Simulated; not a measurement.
**ZrOs: LDA, GGA and meta-GGA on one cell**

Aim: hold the geometry of ZrOs and change the functional (LDA, PBEsol, r²SCAN), with LAPW and PAW, to see how pressure and electronic structure move. Some runs scale the volume too.

Program: an electronic-structure code. Level of theory: DFT, scalar-relativistic, functionals as named in each step. These are calculated values, not measurements.

### 1 The system as given

The structure is cubic, space group Pm-3m (No. 221). Conventional cell: a = 3.263 Å, b = 3.263 Å, c = 3.263 Å, α = 90.00°, β = 90.00°, γ = 90.00°. Around Zr (site symmetry m-3m) lie 8 Os at 2.83 Å. Around Os (site symmetry m-3m) lie 8 Zr at 2.83 Å.

Structure file:

```
Zr Os
1.0
     3.26300    0.00000    0.00000
     0.00000    3.26300    0.00000
     0.00000    0.00000    3.26300
Zr Os
1 1
Cartesian
  1.6315 1.6315 1.6315
  0.0000 0.0000 0.0000
```

Atoms are numbered in the order of the input: Zr1, Os2.

### 2 LDA, LAPW

Input file input.yaml:

```yaml
crystal:
  lattice:
    - [3.263, 0.0, 0.0]
    - [0.0, 3.263, 0.0]
    - [0.0, 0.0, 3.263]
  atoms:
    - { symbol: Zr, position: [0.5, 0.5, 0.5] }
    - { symbol: Os, position: [0.0, 0.0, 0.0] }
kpoints:
  mp_grid: { grid: [13, 13, 13] }
  band_path:
    path:
      - [0.0, 0.0, 0.0]
      - [0.0, 0.5, 0.0]
      - [0.5, 0.5, 0.0]
      - [0.0, 0.0, 0.0]
      - [0.5, 0.5, 0.5]
      - [0.0, 0.5, 0.0]
      - [0.5, 0.5, 0.5]
      - [0.5, 0.5, 0.0]
    npoints: 5
scf:
  occupations: { method: fermi_dirac, width: 0.03 }
hamiltonian:
  xc: lda
  pseudopotentials: { kind: all_electron, lapw: { basis_error: 0.00025 } }
output:
  forces: true
  stress: true
  eigenvalues: true
```

What it wrote, shortened:

```text
LAPW: plane waves up to 8.421 Å⁻¹, error target 2.5e-4 eV per atom; small_component_spin mean_spin; Zr in spheres of 1.356 Å, 30 of its electrons in bands, Dirac shells []; Os in spheres of 1.470 Å, 40 of its electrons in bands, Dirac shells []
[...]
Pseudopotentials: kind: all_electron
Pseudopotential: Zr, LAPW, valence charge 30, Koelling and Harmon's equation, gaussian nucleus
Pseudopotential: Os, LAPW, valence charge 40, Koelling and Harmon's equation, gaussian nucleus
Functional definition: SPW92
[...]
Crystal: 2 atoms, lattice volume = 34.742 Å³
Basis set: ecut = 270.1570079654589 eV, 365 PW (Γ), exchange–correlation at level 2
Bands: 42, of which v1, the nominal top of the filled ones, is band 35 counted from 1 (34 counted from 0)
Symmetry: 48 space group operations
Space group: Pm-3m (ITA 221), of the structure as read, at distance tolerance 3.3e-5 Å
k-points: 84 of 2197
[...]
SCF iter   1: F=—  HF=-566982.238825 eV  |F-HF|=—  |Δ(HF+E_count)|=         —  Δρ=2.81e-2  dr2=3.74e-1  ethr=5.34e-4  ⟨swp⟩=2.5  Hψ=21616  notcnv=0
[...]
the basis was enlarged: its passes take 2.1 MiB over the memory plan, 1 of 1 planned eigensolver slots
[...]
SCF iter  10: F=-566981.951668 eV  HF=-566981.951668 eV  |F-HF|=1.86e-9  |Δ(HF+E_count)|=   7.35e-8  Δρ=6.43e-6  dr2=1.16e-8  ethr=7.60e-10  ⟨swp⟩=2.0  Hψ=10587  notcnv=0
[...]
NSCF: frozen V_eff on 36 k-points
SCF converged after 10 iterations
Free energy (F): -566981.951668 eV
[...]
E sigma→0 (E₀):  -566981.950557 eV
Entropy (-TS):   -0.002223 eV (-1.112 meV/atom)
Fermi energy:    23.455174 eV
[...]
--- Forces (eV/Å), atoms counted from 1 ---
  atom   1  Zr    -0.00000000     0.00000000    -0.00000000
  atom   2  Os    -0.00000000     0.00000000     0.00000000
[...]
--- Stress (GPa, compression-positive) ---
       -7.431365      -0.000000       0.000000
       -0.000000      -7.431365       0.000000
        0.000000       0.000000      -7.431365
  P = ⅓ Tr σ = -7.4314 GPa (-74.314 kbar)
--- Band table (eV; the first three rows and the last of 84) ---
[...]
```

Wall time 51 s (1 thread, shared host).

Result: pressure -7.43 GPa; no gap.

### 3 LDA, PAW

input.yaml: that of step 2 with these lines changed.

```diff
@@ -25,3 +25,3 @@
   xc: lda
-  pseudopotentials: { kind: all_electron, lapw: { basis_error: 0.00025 } }
+  pseudopotentials: { kind: paw }
 output:
@@ -30 +30,2 @@
   eigenvalues: true
+  efg: { contact_densities: true }
```

What it wrote, shortened:

```text
Zr, Os: output.efg is read without spin–orbit coupling, which moves field gradients at and beside such atoms by some per cent and up to a factor of two; PAW files take it under magnetization.noncollinear and magnetization.spin_orbit
[...]
Pseudopotentials: kind: paw
Pseudopotential: Zr, paw, valence charge 12, recommended cutoff 420 eV (normal)
Pseudopotential: Os, paw, valence charge 16, recommended cutoff 420 eV (normal)
Functional definition: SPW92
[...]
Crystal: 2 atoms, lattice volume = 34.742 Å³
Basis set: ecut = 420 eV, 691 PW (Γ)
Bands: 18, of which v1, the nominal top of the filled ones, is band 14 counted from 1 (13 counted from 0)
Symmetry: 48 space group operations
Space group: Pm-3m (ITA 221), of the structure as read, at distance tolerance 3.3e-5 Å
k-points: 84 of 2197
[...]
  atom   1  Zr     0.00000000    -0.00000000    -0.00000000
  atom   2  Os    -0.00000000     0.00000000     0.00000000
[...]
--- Stress (GPa, compression-positive) ---
       -7.452970      -0.000000       0.000000
       -0.000000      -7.452970       0.000000
        0.000000       0.000000      -7.452970
  P = ⅓ Tr σ = -7.4530 GPa (-74.530 kbar)
--- PAW observables at the nuclei: V_zz in 10²¹ V/m², potentials from the cell's mean, atoms counted from 1 ---
  atom   1  Zr V_zz =    +0.000000   η = 0.0000   by run symmetry: forbidden
            electrostatic potential = -5936.734745 V   contact ρ = 488389.351187 e/Å³
  atom   2  Os V_zz =    +0.000000   η = 0.0000   by run symmetry: forbidden
            electrostatic potential = -15461.666843 V   contact ρ = 10272539.867873 e/Å³
--- Band table (eV; the first three rows and the last of 84) ---
  k-point 0: bands = ["-66.3893", "-29.0565", "-25.7472", "-25.7472", "-25.7472", "-6.9637", "-6.9637", "-6.9637", "11.5876", "14.3617", "14.3617", "17.9713", "17.9713", "17.9713", "21.6665", "21.6665", "24.7509", "24.7509"]
[...]
```

Wall time 5.8 s (1 thread, shared host).

This run gives: pressure -7.45 GPa; no gap.

### 4 LDA, LAPW, volume × 0.96

Input file input.yaml:

```yaml
crystal:
  lattice:
    - [3.2188999994, 0.0, 0.0]
    - [0.0, 3.2188999994, 0.0]
    - [0.0, 0.0, 3.2188999994]
  atoms:
    - { symbol: Zr, position: [0.5, 0.5, 0.5] }
    - { symbol: Os, position: [0.0, 0.0, 0.0] }
kpoints:
  mp_grid: { grid: [13, 13, 13] }
scf:
  occupations: { method: fermi_dirac, width: 0.03 }
hamiltonian:
  xc: lda
  pseudopotentials: { kind: all_electron, lapw: { basis_error: 0.00025 } }
output:
  forces: true
  stress: true
  eigenvalues: true
```

What it wrote, shortened:

```text
LAPW: plane waves up to 8.546 Å⁻¹, error target 2.5e-4 eV per atom; small_component_spin mean_spin; Zr in spheres of 1.335 Å, 30 of its electrons in bands, Dirac shells []; Os in spheres of 1.452 Å, 40 of its electrons in bands, Dirac shells []
[...]
Pseudopotentials: kind: all_electron
Pseudopotential: Zr, LAPW, valence charge 30, Koelling and Harmon's equation, gaussian nucleus
Pseudopotential: Os, LAPW, valence charge 40, Koelling and Harmon's equation, gaussian nucleus
Functional definition: SPW92
[...]
Crystal: 2 atoms, lattice volume = 33.352 Å³
Basis set: ecut = 278.22763634816897 eV, 365 PW (Γ), exchange–correlation at level 2
Bands: 42, of which v1, the nominal top of the filled ones, is band 35 counted from 1 (34 counted from 0)
Symmetry: 48 space group operations
Space group: Pm-3m (ITA 221), of the structure as read, at distance tolerance 3.2e-5 Å
k-points: 84 of 2197
[...]
SCF iter   1: F=—  HF=-566982.245212 eV  |F-HF|=—  |Δ(HF+E_count)|=         —  Δρ=2.74e-2  dr2=3.14e-1  ethr=4.48e-4  ⟨swp⟩=2.5  Hψ=21729  notcnv=0
[...]
the basis was enlarged: its passes take 2.0 MiB over the memory plan, 1 of 1 planned eigensolver slots
[...]
SCF iter  10: F=-566981.978296 eV  HF=-566981.978296 eV  |F-HF|=5.70e-9  |Δ(HF+E_count)|=   6.66e-8  Δρ=6.12e-6  dr2=1.08e-8  ethr=6.48e-10  ⟨swp⟩=2.0  Hψ=10575  notcnv=0
[...]
SCF converged after 10 iterations
Free energy (F): -566981.978296 eV
[...]
E sigma→0 (E₀):  -566981.977110 eV
Entropy (-TS):   -0.002372 eV (-1.186 meV/atom)
Fermi energy:    24.603572 eV
[...]
--- Forces (eV/Å), atoms counted from 1 ---
  atom   1  Zr    -0.00000000    -0.00000000     0.00000000
  atom   2  Os    -0.00000000    -0.00000000     0.00000000
[...]
--- Stress (GPa, compression-positive) ---
        1.597097       0.000000       0.000000
        0.000000       1.597097      -0.000000
        0.000000      -0.000000       1.597097
  P = ⅓ Tr σ = 1.5971 GPa (15.971 kbar)
--- Band table (eV; the first three rows and the last of 84) ---
[...]
```

It took 45 s on 1 thread, shared host.

This run gives: pressure 1.60 GPa; no gap.

### 5 LDA, PAW, volume × 0.96

input.yaml: that of step 4 with these lines changed.

```diff
@@ -14,3 +14,3 @@
   xc: lda
-  pseudopotentials: { kind: all_electron, lapw: { basis_error: 0.00025 } }
+  pseudopotentials: { kind: paw }
 output:
@@ -19 +19,2 @@
   eigenvalues: true
+  efg: { contact_densities: true }
```

What it wrote, shortened:

```text
Zr, Os: output.efg is read without spin–orbit coupling, which moves field gradients at and beside such atoms by some per cent and up to a factor of two; PAW files take it under magnetization.noncollinear and magnetization.spin_orbit
[...]
Pseudopotentials: kind: paw
Pseudopotential: Zr, paw, valence charge 12, recommended cutoff 420 eV (normal)
Pseudopotential: Os, paw, valence charge 16, recommended cutoff 420 eV (normal)
Functional definition: SPW92
[...]
Crystal: 2 atoms, lattice volume = 33.352 Å³
Basis set: ecut = 420 eV, 619 PW (Γ)
Bands: 18, of which v1, the nominal top of the filled ones, is band 14 counted from 1 (13 counted from 0)
Symmetry: 48 space group operations
Space group: Pm-3m (ITA 221), of the structure as read, at distance tolerance 3.2e-5 Å
k-points: 84 of 2197
[...]
  atom   1  Zr     0.00000000    -0.00000000     0.00000000
  atom   2  Os    -0.00000000    -0.00000000     0.00000000
[...]
--- Stress (GPa, compression-positive) ---
        1.579438       0.000000       0.000000
        0.000000       1.579438       0.000000
        0.000000       0.000000       1.579438
  P = ⅓ Tr σ = 1.5794 GPa (15.794 kbar)
--- PAW observables at the nuclei: V_zz in 10²¹ V/m², potentials from the cell's mean, atoms counted from 1 ---
  atom   1  Zr V_zz =    +0.000000   η = 0.0000   by run symmetry: forbidden
            electrostatic potential = -5938.082255 V   contact ρ = 488390.485057 e/Å³
  atom   2  Os V_zz =    -0.000000   η = 0.0000   by run symmetry: forbidden
            electrostatic potential = -15462.825799 V   contact ρ = 10272555.049409 e/Å³
--- Band table (eV; the first three rows and the last of 84) ---
  k-point 0: bands = ["-65.4620", "-28.0041", "-24.8342", "-24.8342", "-24.8342", "-5.9046", "-5.9046", "-5.9046", "12.3748", "15.0119", "15.0119", "18.8385", "18.8385", "18.8385", "22.7060", "22.7060", "25.9723", "25.9723"]
[...]
```

It took 4.7 s on 1 thread, shared host.

This run gives: pressure 1.58 GPa; no gap.

### 6 PBEsol, LAPW

Input file input.yaml:

```yaml
crystal:
  lattice:
    - [3.263, 0.0, 0.0]
    - [0.0, 3.263, 0.0]
    - [0.0, 0.0, 3.263]
  atoms:
    - { symbol: Zr, position: [0.5, 0.5, 0.5] }
    - { symbol: Os, position: [0.0, 0.0, 0.0] }
kpoints:
  mp_grid: { grid: [13, 13, 13] }
  band_path:
    path:
      - [0.0, 0.0, 0.0]
      - [0.0, 0.5, 0.0]
      - [0.5, 0.5, 0.0]
      - [0.0, 0.0, 0.0]
      - [0.5, 0.5, 0.5]
      - [0.0, 0.5, 0.0]
      - [0.5, 0.5, 0.5]
      - [0.5, 0.5, 0.0]
    npoints: 5
scf:
  occupations: { method: fermi_dirac, width: 0.03 }
hamiltonian:
  xc: pbesol
  pseudopotentials: { kind: all_electron, lapw: { basis_error: 0.00025 } }
output:
  forces: true
  stress: true
  eigenvalues: true
```

What it wrote, shortened:

```text
LAPW: plane waves up to 8.436 Å⁻¹, error target 2.5e-4 eV per atom; small_component_spin mean_spin; Zr in spheres of 1.359 Å, 30 of its electrons in bands, Dirac shells []; Os in spheres of 1.467 Å, 40 of its electrons in bands, Dirac shells []
[...]
Pseudopotentials: kind: all_electron
Pseudopotential: Zr, LAPW, valence charge 30, Koelling and Harmon's equation, gaussian nucleus
Pseudopotential: Os, LAPW, valence charge 40, Koelling and Harmon's equation, gaussian nucleus
Functional definition: PBEsol
[...]
Crystal: 2 atoms, lattice volume = 34.742 Å³
Basis set: ecut = 271.1718672296777 eV, 365 PW (Γ), exchange–correlation at level 2
Bands: 42, of which v1, the nominal top of the filled ones, is band 35 counted from 1 (34 counted from 0)
Symmetry: 48 space group operations
Space group: Pm-3m (ITA 221), of the structure as read, at distance tolerance 3.3e-5 Å
k-points: 84 of 2197
[...]
the basis was enlarged: its passes take 2.1 MiB over the memory plan, 1 of 1 planned eigensolver slots
[...]
SCF iter   9: F=-567165.417680 eV  HF=-567165.417680 eV  |F-HF|=1.13e-8  |Δ(HF+E_count)|=   2.51e-7  Δρ=6.31e-6  dr2=1.52e-8  ethr=2.74e-9  ⟨swp⟩=2.0  Hψ=10580  notcnv=0
[...]
NSCF: frozen V_eff on 36 k-points
SCF converged after 9 iterations
Free energy (F): -567165.417680 eV
[...]
E sigma→0 (E₀):  -567165.416674 eV
Entropy (-TS):   -0.002012 eV (-1.006 meV/atom)
Fermi energy:    23.601481 eV
[...]
--- Forces (eV/Å), atoms counted from 1 ---
  atom   1  Zr    -0.00000000     0.00000000     0.00000000
  atom   2  Os    -0.00000000     0.00000000     0.00000000
[...]
--- Stress (GPa, compression-positive) ---
       -3.167903       0.000000       0.000000
        0.000000      -3.167903       0.000000
        0.000000       0.000000      -3.167903
  P = ⅓ Tr σ = -3.1679 GPa (-31.679 kbar)
--- Band table (eV; the first three rows and the last of 84) ---
[...]
```

It took 48 s on 1 thread, shared host.

This run gives: pressure -3.17 GPa; no gap.

### 7 PBEsol, PAW

input.yaml: that of step 6 with these lines changed.

```diff
@@ -25,3 +25,3 @@
   xc: pbesol
-  pseudopotentials: { kind: all_electron, lapw: { basis_error: 0.00025 } }
+  pseudopotentials: { kind: paw }
 output:
@@ -30 +30,2 @@
   eigenvalues: true
+  efg: { contact_densities: true }
```

What it wrote, shortened:

```text
Zr, Os: output.efg is read without spin–orbit coupling, which moves field gradients at and beside such atoms by some per cent and up to a factor of two; PAW files take it under magnetization.noncollinear and magnetization.spin_orbit
[...]
Pseudopotentials: kind: paw
Pseudopotential: Zr, paw, valence charge 12, recommended cutoff 420 eV (normal)
Pseudopotential: Os, paw, valence charge 16, recommended cutoff 420 eV (normal)
Functional definition: PBEsol
[...]
Crystal: 2 atoms, lattice volume = 34.742 Å³
Basis set: ecut = 420 eV, 691 PW (Γ), exchange–correlation on 48×48×48 points (8 copies of the dense FFT grid, shifted against one another)
Bands: 18, of which v1, the nominal top of the filled ones, is band 14 counted from 1 (13 counted from 0)
Symmetry: 48 space group operations
Space group: Pm-3m (ITA 221), of the structure as read, at distance tolerance 3.3e-5 Å
k-points: 84 of 2197
[...]
  atom   1  Zr     0.00000000    -0.00000000    -0.00000000
  atom   2  Os    -0.00000000    -0.00000000     0.00000000
[...]
--- Stress (GPa, compression-positive) ---
       -3.180619       0.000000       0.000000
        0.000000      -3.180619       0.000000
        0.000000       0.000000      -3.180619
  P = ⅓ Tr σ = -3.1806 GPa (-31.806 kbar)
--- PAW observables at the nuclei: V_zz in 10²¹ V/m², potentials from the cell's mean, atoms counted from 1 ---
  atom   1  Zr V_zz =    -0.000000   η = 0.0000   by run symmetry: forbidden
            electrostatic potential = -5936.496118 V   contact ρ = 489727.178145 e/Å³
  atom   2  Os V_zz =    +0.000000   η = 0.0000   by run symmetry: forbidden
            electrostatic potential = -15461.452727 V   contact ρ = 10298626.477049 e/Å³
--- Band table (eV; the first three rows and the last of 84) ---
  k-point 0: bands = ["-66.1991", "-28.9051", "-25.5934", "-25.5934", "-25.5934", "-6.7932", "-6.7932", "-6.7932", "11.7230", "14.5145", "14.5145", "18.1343", "18.1343", "18.1343", "21.8561", "21.8561", "24.9352", "24.9352"]
[...]
```

Run time: 5.9 s. Hardware: 1 thread, shared host.

Read from it: pressure -3.18 GPa; no gap.

### 8 r²SCAN, LAPW

input.yaml: that of step 7 with these lines changed.

```diff
@@ -24,4 +24,4 @@
 hamiltonian:
-  xc: pbesol
-  pseudopotentials: { kind: paw }
+  xc: r2scan
+  pseudopotentials: { kind: all_electron, lapw: { basis_error: 0.00025 } }
 output:
@@ -30,2 +30 @@
   eigenvalues: true
-  efg: { contact_densities: true }
```

What it wrote, shortened:

```text
LAPW: plane waves up to 8.440 Å⁻¹, error target 2.5e-4 eV per atom; small_component_spin mean_spin; Zr in spheres of 1.359 Å, 30 of its electrons in bands, Dirac shells []; Os in spheres of 1.467 Å, 40 of its electrons in bands, Dirac shells []
[...]
Pseudopotentials: kind: all_electron
Pseudopotential: Zr, LAPW, valence charge 30, Koelling and Harmon's equation, gaussian nucleus
Pseudopotential: Os, LAPW, valence charge 40, Koelling and Harmon's equation, gaussian nucleus
Functional definition: r2SCAN
[...]
Crystal: 2 atoms, lattice volume = 34.742 Å³
Basis set: ecut = 271.41725823327135 eV, 365 PW (Γ), exchange–correlation at level 3
Bands: 42, of which v1, the nominal top of the filled ones, is band 35 counted from 1 (34 counted from 0)
Symmetry: 48 space group operations
Space group: Pm-3m (ITA 221), of the structure as read, at distance tolerance 3.3e-5 Å
k-points: 84 of 2197
[...]
the basis was enlarged: its passes take 10.5 MiB over the memory plan, 1 of 1 planned eigensolver slots
[...]
SCF iter  10: F=-567422.677616 eV  HF=-567422.677616 eV  |F-HF|=2.77e-8  |Δ(HF+E_count)|=   1.32e-7  Δρ=8.29e-6  dr2=2.86e-8  dr2_τ=3.77e-8  ethr=1.69e-10  ⟨swp⟩=3.0  Hψ=10894  notcnv=0
[...]
NSCF: frozen V_eff on 36 k-points
SCF converged after 10 iterations
Free energy (F): -567422.677616 eV
[...]
E sigma→0 (E₀):  -567422.676986 eV
Entropy (-TS):   -0.001261 eV (-0.630 meV/atom)
Fermi energy:    23.734345 eV
[...]
--- Forces (eV/Å), atoms counted from 1 ---
  atom   1  Zr    -0.00000000     0.00000000     0.00000000
  atom   2  Os    -0.00000000     0.00000000    -0.00000000
[...]
--- Stress (GPa, compression-positive) ---
        2.117151       0.000000       0.000000
        0.000000       2.117151      -0.000000
        0.000000      -0.000000       2.117151
  P = ⅓ Tr σ = 2.1172 GPa (21.172 kbar)
--- Band table (eV; the first three rows and the last of 84) ---
[...]
```

It took 59 s on 1 thread, shared host.

Result: pressure 2.12 GPa; no gap.

### 9 r²SCAN, PAW

input.yaml: that of step 8 with these lines changed.

```diff
@@ -25,3 +25,3 @@
   xc: r2scan
-  pseudopotentials: { kind: all_electron, lapw: { basis_error: 0.00025 } }
+  pseudopotentials: { kind: paw }
 output:
@@ -30 +30,2 @@
   eigenvalues: true
+  efg: { contact_densities: true }
```

What it wrote, shortened:

```text
Zr, Os: output.efg is read without spin–orbit coupling, which moves field gradients at and beside such atoms by some per cent and up to a factor of two; PAW files take it under magnetization.noncollinear and magnetization.spin_orbit
[...]
Pseudopotentials: kind: paw
Pseudopotential: Zr, paw, valence charge 12, recommended cutoff 500 eV (meta_gga)
Pseudopotential: Os, paw, valence charge 16, recommended cutoff 500 eV (meta_gga)
Functional definition: r2SCAN
[...]
Crystal: 2 atoms, lattice volume = 34.742 Å³
Basis set: ecut = 500 eV, 895 PW (Γ), exchange–correlation on 96×96×96 points (64 copies of the dense FFT grid, shifted against one another)
Bands: 18, of which v1, the nominal top of the filled ones, is band 14 counted from 1 (13 counted from 0)
Symmetry: 48 space group operations
Space group: Pm-3m (ITA 221), of the structure as read, at distance tolerance 3.3e-5 Å
[...]
  atom   1  Zr     0.00000000     0.00000000    -0.00000000
  atom   2  Os    -0.00000000    -0.00000000     0.00000000
[...]
--- Stress (GPa, compression-positive) ---
        2.110443       0.000000       0.000000
        0.000000       2.110443       0.000000
        0.000000       0.000000       2.110443
  P = ⅓ Tr σ = 2.1104 GPa (21.104 kbar)
--- PAW observables at the nuclei: V_zz in 10²¹ V/m², potentials from the cell's mean, atoms counted from 1 ---
  atom   1  Zr V_zz =    +0.000000   η = 0.0000   by run symmetry: forbidden
            electrostatic potential = -5935.794674 V   contact ρ = 490174.413228 e/Å³
  atom   2  Os V_zz =    +0.000000   η = 0.0000   by run symmetry: forbidden
            electrostatic potential = -15461.654915 V   contact ρ = 10306951.528013 e/Å³
--- Band table (eV; the first three rows and the last of 84) ---
  k-point 0: bands = ["-68.0717", "-30.6675", "-26.8689", "-26.8689", "-26.8689", "-7.8129", "-7.8129", "-7.8129", "11.4285", "14.4663", "14.4663", "18.0972", "18.0972", "18.0972", "22.2492", "22.2492", "25.2521", "25.2521"]
[...]
```

Run time: 12 s. Hardware: 1 thread, shared host.

This run gives: pressure 2.11 GPa; no gap.

### 10 Functionals side by side

| run | pressure (GPa) | SCF cycles, all passes |
| --- | --- | --- |
| LDA, LAPW | -7.43 | 10 |
| LDA, PAW | -7.45 | 6 |
| LDA, LAPW, volume × 0.96 | 1.60 | 10 |
| LDA, PAW, volume × 0.96 | 1.58 | 6 |
| PBEsol, LAPW | -3.17 | 9 |
| PBEsol, PAW | -3.18 | 6 |
| r²SCAN, LAPW | 2.12 | 10 |
| r²SCAN, PAW | 2.11 | 8 |

### 11 What came out

| quantity | value |
| --- | --- |
| pressure, LDA (LAPW) | -7.43 GPa |
| pressure, PBEsol (LAPW) | -3.17 GPa |
| pressure, r²SCAN (LAPW) | 2.12 GPa |
| pressure, LDA, LAPW, volume × 0.96 | 1.60 GPa |

At the same cell the pressure rises in the order LDA (-7.4 GPa) < PBEsol (-3.2 GPa) < r²SCAN (2.1 GPa) (LAPW): the lower it is, the smaller the cell that the functional wants. A straight line through the two LDA volumes puts zero pressure near 16.80 Å³/atom. Over the pairs set side by side here (LDA, LDA, PBEsol, r²SCAN), PAW stays within 0.02 GPa of LAPW. Spin-orbit coupling is left out, though the cell holds Os; in elements this heavy it can shift bands and gaps by tenths of an eV.
